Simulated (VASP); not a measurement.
NaLiICl, 4 atoms in the cell. The typed cell holds 4 atoms: a = 4.092 Å, b = 4.092 Å, c = 6.215 Å, α = 90.00°, β = 90.00°, γ = 90.00°. The cell comes from a database or a generator and needn't be the stable form of this composition. The cell isn't the ideal one: all atoms moved at random (sigma 0.3 Å a component).

- Program: VASP 6.6.1
- Task: single point
- Functional: PBE
- Potentials or basis: VASP PAW PBE potentials, release 64 (Na_pv, Li_sv, I, Cl)
- Cutoff: 520 eV
- k mesh: 6 × 6 × 4
- Occupations: gaussian, width 0.05 eV
- Spin: no spin polarisation
- Dipole correction: no
- Further INCAR settings: ALGO = Fast; EDIFF = 1e-06; NBANDS = 20

Potentials or basis: VASP PAW PBE potentials, release 64 (Na_pv, Li_sv, I, Cl).

Run with:

```console
$ cat potpaw_PBE.64/Na_pv/POTCAR potpaw_PBE.64/Li_sv/POTCAR potpaw_PBE.64/I/POTCAR potpaw_PBE.64/Cl/POTCAR > POTCAR
$ mpirun -np 1 vasp_std > vasp.out
```

Hardware: 1 thread of Intel(R) Xeon(R) Platinum 8559C (Emerald Rapids), with other jobs on the host.

Task: Estimate the wall time of this run.

Result: It took 2.1 min on 1 thread of Intel(R) Xeon(R) Platinum 8559C (Emerald Rapids), with other jobs on the host, peak memory 0.31 GiB. Counts: scf iterations 23, k points 76.
